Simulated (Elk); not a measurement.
# AlPt (Pm-3m) in Elk: a series of runs

The runs below take AlPt through equation of state, with LDA.

Program: Elk 11.2.3 (patched build). These are calculated values, not measurements. Logs are shortened: lines on timing, memory, paths and dates and some standing lists are left out, and cuts for length are marked.

**1. Starting point**

The structure is cubic, space group Pm-3m (No. 221). Conventional cell: a = 3.092 Å, b = 3.092 Å, c = 3.092 Å, α = 90.00°, β = 90.00°, γ = 90.00°. Around Pt (site symmetry m-3m) lie 8 Al at 2.68 Å. Al (site symmetry m-3m) has 8 Pt at 2.68 Å as nearest neighbours.

Measurements of this composition are mostly on another form, of space group No. 198.

**2. Equation of state, LDA, 13.89 Å³/atom (volume scaled by 0.94)**

Input file elk.in:

```
tasks
  0

xctype
  3

rgkmax
  10.0

gmaxvr
  20.0

lmaxapw
  10

lmaxo
  8

nrmtscf
  1.5

nxlo
  2

lorbcnd
  .true.

nempty
  8

epspot
  1e-06

epsengy
  1e-05

maxscl
  120

stype
  3

swidth
  0.001837466

tforce
  .true.

sppath
  './'

avec
  5.72291371152 0.00000000000 0.00000000000
  0.00000000000 5.72291371152 0.00000000000
  0.00000000000 0.00000000000 5.72291371152

atoms
  2
  'Pt.in'
  1
  0.5000000000 0.5000000000 0.5000000000   0.000 0.000 0.000
  'Al.in'
  1
  0.0000000000 0.0000000000 0.0000000000   0.000 0.000 0.000

ngridk
  9 9 9
```

Input file Pt.in:

```
 'Pt'                                       : spsymb
 'platinum'                                 : spname
  -78.0000                                  : spzn
   355605.4401                              : spmass
  0.226455E-06    2.6500    42.0382    700    : rminsp, rmt, rmaxsp, nrmt
  22                                        : nstsp
   1   0   1   2.00000  T                   : nsp, lsp, ksp, occsp, spcore
   2   0   1   2.00000  T
   2   1   1   2.00000  T
   2   1   2   4.00000  T
   3   0   1   2.00000  T
   3   1   1   2.00000  T
   3   1   2   4.00000  T
   3   2   2   4.00000  T
   3   2   3   6.00000  T
   4   0   1   2.00000  T
   4   1   1   2.00000  T
   4   1   2   4.00000  T
   4   2   2   4.00000  T
   4   2   3   6.00000  T
   4   3   3   6.00000  F
   4   3   4   8.00000  F
   5   0   1   2.00000  T
   5   1   1   2.00000  F
   5   1   2   4.00000  F
   5   2   2   4.00000  F
   5   2   3   5.00000  F
   6   0   1   1.00000  F
   1                                        : apword
    0.1500   0  F                           : apwe0, apwdm, apwve
   0                                        : nlx
   7                                        : nlorb
   0   2                                    : lorbl, lorbord
    0.1500   0  F                           : lorbe0, lorbdm, lorbve
    0.1500   1  F
   1   2                                    : lorbl, lorbord
    0.1500   0  F                           : lorbe0, lorbdm, lorbve
    0.1500   1  F
   2   2                                    : lorbl, lorbord
    0.1500   0  F                           : lorbe0, lorbdm, lorbve
    0.1500   1  F
   3   2                                    : lorbl, lorbord
    0.1500   0  F                           : lorbe0, lorbdm, lorbve
    0.1500   1  F
   3   2                                    : lorbl, lorbord
    0.1500   0  F                           : lorbe0, lorbdm, lorbve
   -2.5235   0  T
   1   2                                    : lorbl, lorbord
    0.1500   0  F                           : lorbe0, lorbdm, lorbve
   -1.9151   0  T
   2   2                                    : lorbl, lorbord
    0.1500   0  F                           : lorbe0, lorbdm, lorbve
   -0.2143   0  T
```

Input file Al.in:

```
 'Al'                                       : spsymb
 'aluminium'                                : spname
  -13.0000                                  : spzn
   49184.33496                              : spmass
  0.554700E-06    2.0800    55.3437    400    : rminsp, rmt, rmaxsp, nrmt
   6                                        : nstsp
   1   0   1   2.00000  T                   : nsp, lsp, ksp, occsp, spcore
   2   0   1   2.00000  T
   2   1   1   2.00000  F
   2   1   2   4.00000  F
   3   0   1   2.00000  F
   3   1   1   1.00000  F
   1                                        : apword
    0.1500   0  F                           : apwe0, apwdm, apwve
   0                                        : nlx
  4    : nlorb
   0   2                                    : lorbl, lorbord
    0.1500   0  F                           : lorbe0, lorbdm, lorbve
    0.1500   1  F
   1   2                                    : lorbl, lorbord
    0.1500   0  F                           : lorbe0, lorbdm, lorbve
    0.1500   1  F
   1   2                                    : lorbl, lorbord
    0.1500   0  F                           : lorbe0, lorbdm, lorbve
   -2.5562   0  T
   2   2
    0.3000   0  F
    0.3000   1  F
```

Potentials or basis: APW+lo converged.

Launch:

```sh
$ OMP_NUM_THREADS=2 elk
```

INFO.OUT:

```text
┌─────────────────────────┐
│ Elk code version 11.2.3 │
└─────────────────────────┘

All units are atomic (Hartree, Bohr, etc.)

┌─────────────────────────────────────────────────┐
│ Ground-state run starting from atomic densities │
└─────────────────────────────────────────────────┘

Lattice vectors :
   5.722913712       0.000000000       0.000000000
   0.000000000       5.722913712       0.000000000
   0.000000000       0.000000000       5.722913712

Reciprocal lattice vectors :
   1.097899711       0.000000000       0.000000000
   0.000000000       1.097899711       0.000000000
   0.000000000       0.000000000       1.097899711

Unit cell volume      :    187.4353896
Brillouin zone volume :    1.323390497

Muffin-tin inner radius fraction :   0.1000000000E-01

Nuclei treated as point charges

Species : 1 (Pt)
 parameters loaded from : Pt.in
 name : platinum
 nuclear charge    :   -78.00000000
 electronic charge :    78.00000000
 atomic mass :    355605.4401
 muffin-tin radius :    2.650000000
 number of radial points in muffin-tin :   1049
 inner part over the whole radius :   0.9893722384E-02
 number on inner part of muffin-tin    :    759
 approximate nuclear radius :   0.1029052813E-03
 number of mesh points to nuclear radius :    411
 atomic positions (lattice), magnetic fields (Cartesian) :
  1 :   0.00000000  0.00000000  0.00000000    0.00000000  0.00000000  0.00000000

Species : 2 (Al)
 parameters loaded from : Al.in
 name : aluminium
 nuclear charge    :   -13.00000000
 electronic charge :    13.00000000
 atomic mass :    49184.33496
 muffin-tin radius :    2.080000000
 number of radial points in muffin-tin :    597
 inner part over the whole radius :   0.9893666544E-02
 number on inner part of muffin-tin    :    420
 approximate nuclear radius :   0.5839653600E-04
 number of mesh points to nuclear radius :    195
 atomic positions (lattice), magnetic fields (Cartesian) :
  1 :   0.50000000  0.50000000  0.50000000    0.00000000  0.00000000  0.00000000

Total number of atoms per unit cell :    2
Total muffin-tin volume :    115.6463694
 ratio of muffin-tin to unit cell volume :   0.6169932454

Spin treatment :
 spin-unpolarised

Number of Bravais lattice symmetries :   48
Number of crystal symmetries         :   48
Crystal has inversion symmetry
Real symmetric eigensolver will be used

k-point grid :      9     9     9
k-point offset :    0.000000000       0.000000000       0.000000000
k-point set is reduced with full crystal symmetry group
Total number of k-points :       35
[... 91 lines left out ...]
 total in muffin-tins        :    88.19100796
 total calculated charge     :    90.99874447
 total charge                :    91.00000000
 error                       :   0.1255531281E-02

┌─────────────────┐
│ Loop number : 2 │
└─────────────────┘

Energies :
 Fermi                       :     0.28300281775731
 sum of occupied eigenvalues :     -11457.495343732
 electron kinetic            :      21324.928981286
 core electron kinetic       :      20444.964922912
 Coulomb                     :     -39639.761924772
 Coulomb potential           :     -32307.856498219
 nuclear-nuclear             :     -1692.1404255513
 electron-nuclear            :     -43620.255459552
 Madelung                    :     -23485.833675662
 xc potential                :     -474.56782679898
 exchange                    :     -355.16447292708
 correlation                 :     -9.1449804537847
 electron entropic           :    -0.34415460937000E-03
 total energy                :     -18679.142741022
[... 9 lines left out ...]
Charges :
 core                        :    52.00000000
 valence                     :    39.00000000
 interstitial                :    2.802353000
 muffin-tins (core leakage)
  species : 1 (Pt)
   atom 1                    :    77.04286097     (  0.3970335597E-03)
  species : 2 (Al)
   atom 1                    :    11.15478603     (  0.9917238465E-03)
 total in muffin-tins        :    88.19764700
 total calculated charge     :    90.99874603
 total charge                :    91.00000000
 error                       :   0.1253969263E-02

RMS change in Kohn-Sham potential (target) :   0.1438742329     (  0.1000000000E-05)
Absolute change in total energy (target)   :   0.2500010554     (  0.1000000000E-04)

[... 13 loops left out; their totals and residuals stand in TOTENERGY.OUT and RMSDVS.OUT ...]

┌──────────────────┐
│ Loop number : 16 │
└──────────────────┘

Energies :
 Fermi                       :     0.44208907214741
 sum of occupied eigenvalues :     -11448.009994964
 electron kinetic            :      21334.309792283
 core electron kinetic       :      20446.380997232
 Coulomb                     :     -39647.981475949
 Coulomb potential           :     -32298.202485737
 nuclear-nuclear             :     -1692.1404255513
 electron-nuclear            :     -43647.041878565
 Madelung                    :     -23498.880233080
 xc potential                :     -484.11730150990
 exchange                    :     -355.60418844335
 correlation                 :     -9.1566305510042
 electron entropic           :    -0.25294364937866E-03
 total energy                :     -18678.432755604
[... 9 lines left out ...]
Charges :
 core                        :    52.00000000
 valence                     :    39.00000000
 interstitial                :    2.598435108
 muffin-tins (core leakage)
  species : 1 (Pt)
   atom 1                    :    77.32508391     (  0.3581897856E-03)
  species : 2 (Al)
   atom 1                    :    11.07648098     (  0.9401797037E-03)
 total in muffin-tins        :    88.40156489
 total calculated charge     :    90.99884158
 total charge                :    91.00000000
 error                       :   0.1158423679E-02

RMS change in Kohn-Sham potential (target) :   0.1389780322E-07 (  0.1000000000E-05)
Absolute change in total energy (target)   :   0.2057920938E-05 (  0.1000000000E-04)

Convergence targets achieved

┌──────────────────┐
│ Loop number : 17 │
└──────────────────┘

Energies :
 Fermi                       :     0.44208907430839
 sum of occupied eigenvalues :     -11448.009995129
 electron kinetic            :      21334.309792359
 core electron kinetic       :      20446.380997230
 Coulomb                     :     -39647.981476340
 Coulomb potential           :     -32298.202485919
 nuclear-nuclear             :     -1692.1404255513
 electron-nuclear            :     -43647.041879340
 Madelung                    :     -23498.880233380
 xc potential                :     -484.11730156824
 exchange                    :     -355.60418845294
 correlation                 :     -9.1566305512535
 electron entropic           :    -0.25294365065625E-03
 total energy                :     -18678.432755929
[... 9 lines left out ...]
Charges :
 core                        :    52.00000000
 valence                     :    39.00000000
 interstitial                :    2.598435101
 muffin-tins (core leakage)
  species : 1 (Pt)
   atom 1                    :    77.32508391     (  0.3581897839E-03)
  species : 2 (Al)
   atom 1                    :    11.07648099     (  0.9401796976E-03)
 total in muffin-tins        :    88.40156490
 total calculated charge     :    90.99884158
 total charge                :    91.00000000
 error                       :   0.1158423668E-02

┌──────────────────────────────┐
│ Self-consistent loop stopped │
└──────────────────────────────┘

Warning : core states of species 1 leak from the muffin-tin :   0.3581897839E-03

Warning : core states of species 2 leak from the muffin-tin :   0.9401796976E-03

Wrote STATE.OUT

Forces :
 species :    1 (Pt)
  atom :    1
   Hellmann-Feynman          :     0.00000000    0.00000000    0.00000000
   IBS                       :    -0.00000000    0.00000000    0.00000000
   total force               :     0.00000000    0.00000000    0.00000000
   total magnitude           :     0.00000000
 species :    2 (Al)
  atom :    1
   Hellmann-Feynman          :     0.00000000    0.00000000    0.00000000
   IBS                       :    -0.00000000    0.00000000    0.00000000
   total force               :    -0.00000000    0.00000000    0.00000000
   total magnitude           :     0.00000000
```

Wall time 29 s (2 threads of Arm Neoverse V2, shared host); peak memory 0.15 GiB.

What came out:

```
Free energy                          : -508266.0482 eV
Band gap on the k mesh               : none (metal or under the smearing width)
Density of states at the Fermi level : 0.84 states/eV per cell
```

Caveat: some core charge leaks from the spheres.

**3. Equation of state, LDA, 14.18 Å³/atom (volume scaled by 0.96)**

elk.in: that of step 2 with these lines changed.

```diff
@@ -52,5 +52,5 @@
 avec
-  5.72291371152 0.00000000000 0.00000000000
-  0.00000000000 5.72291371152 0.00000000000
-  0.00000000000 0.00000000000 5.72291371152
+  5.76321724852 0.00000000000 0.00000000000
+  0.00000000000 5.76321724852 0.00000000000
+  0.00000000000 0.00000000000 5.76321724852
```

Pt.in is that of step 2.

Al.in is that of step 2.

Potentials or basis: APW+lo converged.

Launch:

```sh
$ OMP_NUM_THREADS=2 elk
```

Wall time 30 s (2 threads of Arm Neoverse V2, shared host); peak memory 0.15 GiB.

It converged, with:

```
Free energy                          : -508266.0483 eV
Band gap on the k mesh               : none (metal or under the smearing width)
Density of states at the Fermi level : 0.84 states/eV per cell
```

Caveat: some core charge leaks from the spheres.

**4. Equation of state, LDA, 14.48 Å³/atom (volume scaled by 0.98)**

elk.in: that of step 3 with these lines changed.

```diff
@@ -52,5 +52,5 @@
 avec
-  5.76321724852 0.00000000000 0.00000000000
-  0.00000000000 5.76321724852 0.00000000000
-  0.00000000000 0.00000000000 5.76321724852
+  5.80296483036 0.00000000000 0.00000000000
+  0.00000000000 5.80296483036 0.00000000000
+  0.00000000000 0.00000000000 5.80296483036
```

Pt.in is that of step 3.

Al.in is that of step 3.

Launch:

```sh
$ OMP_NUM_THREADS=2 elk
```

Run time: 30 s. Hardware: 2 threads of Arm Neoverse V2, shared host; peak memory 0.15 GiB.

The run converged. Its results:

```
Free energy                          : -508266.0327 eV
Band gap on the k mesh               : none (metal or under the smearing width)
Density of states at the Fermi level : 0.84 states/eV per cell
```

Caveat: some core charge leaks from the spheres.

**5. Equation of state, LDA, 14.77 Å³/atom**

elk.in: that of step 4 with these lines changed.

```diff
@@ -52,5 +52,5 @@
 avec
-  5.80296483036 0.00000000000 0.00000000000
-  0.00000000000 5.80296483036 0.00000000000
-  0.00000000000 0.00000000000 5.80296483036
+  5.84217524168 0.00000000000 0.00000000000
+  0.00000000000 5.84217524168 0.00000000000
+  0.00000000000 0.00000000000 5.84217524168
```

Pt.in is that of step 4.

Al.in is that of step 4.

Launch:

```sh
$ OMP_NUM_THREADS=2 elk
```

It took 32 s on 2 threads of Arm Neoverse V2, shared host; peak memory 0.16 GiB.

The run converged. Its results:

```yaml
Free_energy: -508266.0034 eV
Band_gap_on_the_k_mesh: none (metal or under the smearing width)
Density_of_states_at_the_Fermi_level: 0.84 states/eV per cell
```

Caveat: some core charge leaks from the spheres.

**6. Equation of state, LDA, 15.07 Å³/atom (volume scaled by 1.02)**

elk.in: that of step 5 with these lines changed.

```diff
@@ -52,5 +52,5 @@
 avec
-  5.84217524168 0.00000000000 0.00000000000
-  0.00000000000 5.84217524168 0.00000000000
-  0.00000000000 0.00000000000 5.84217524168
+  5.88086627141 0.00000000000 0.00000000000
+  0.00000000000 5.88086627141 0.00000000000
+  0.00000000000 0.00000000000 5.88086627141
```

Pt.in is that of step 5.

Al.in is that of step 5.

Potentials or basis: APW+lo converged.

Launch:

```sh
$ OMP_NUM_THREADS=2 elk
```

It took 33 s on 2 threads of Arm Neoverse V2, shared host; peak memory 0.16 GiB.

It converged, with:

| Item | Value |
| --- | --- |
| Free energy | -508265.9619 eV |
| Band gap on the k mesh | none (metal or under the smearing width) |
| Density of states at the Fermi level | 0.85 states/eV per cell |

Caveat: some core charge leaks from the spheres.

**7. Equation of state, LDA, 15.36 Å³/atom (volume scaled by 1.04)**

elk.in: that of step 6 with these lines changed.

```diff
@@ -52,5 +52,5 @@
 avec
-  5.88086627141 0.00000000000 0.00000000000
-  0.00000000000 5.88086627141 0.00000000000
-  0.00000000000 0.00000000000 5.88086627141
+  5.91905478480 0.00000000000 0.00000000000
+  0.00000000000 5.91905478480 0.00000000000
+  0.00000000000 0.00000000000 5.91905478480
```

Pt.in is that of step 6.

Al.in is that of step 6.

Launch:

```sh
$ OMP_NUM_THREADS=2 elk
```

Run time: 33 s. Hardware: 2 threads of Arm Neoverse V2, shared host; peak memory 0.16 GiB.

It converged, with:

* Free energy: -508265.9095 eV
* Band gap on the k mesh: none (metal or under the smearing width)
* Density of states at the Fermi level: 0.86 states/eV per cell

Caveat: some core charge leaks from the spheres.

**8. Equation of state, LDA, 15.66 Å³/atom (volume scaled by 1.06)**

elk.in: that of step 7 with these lines changed.

```diff
@@ -52,5 +52,5 @@
 avec
-  5.91905478480 0.00000000000 0.00000000000
-  0.00000000000 5.91905478480 0.00000000000
-  0.00000000000 0.00000000000 5.91905478480
+  5.95675678724 0.00000000000 0.00000000000
+  0.00000000000 5.95675678724 0.00000000000
+  0.00000000000 0.00000000000 5.95675678724
```

Pt.in is that of step 7.

Al.in is that of step 7.

Launch:

```sh
$ OMP_NUM_THREADS=2 elk
```

It took 34 s on 2 threads of Arm Neoverse V2, shared host; peak memory 0.16 GiB.

The run converged. Its results:

```
Free energy                          : -508265.8477 eV
Band gap on the k mesh               : none (metal or under the smearing width)
Density of states at the Fermi level : 0.88 states/eV per cell
```

Caveat: some core charge leaks from the spheres.

**9. Equation of state, LDA**

Potentials or basis: APW+lo converged.

No new run: the results of the series are fitted here.

What came out:

* Equilibrium volume: 14.04 Å³/atom
* Bulk modulus: 213 GPa
* Pressure derivative of the bulk modulus: 4.8

Energy against volume, from the lowest point:
| volume (Å³/atom) | energy (meV/atom) |
| --- | --- |
| 13.888 | 0.04 |
| 14.183 | 0.00 |
| 14.478 | 7.76 |
| 14.774 | 22.42 |
| 15.069 | 43.18 |
| 15.365 | 69.36 |
| 15.660 | 100.29 |

The run has no spin-orbit coupling, so splittings on Pt are missing.
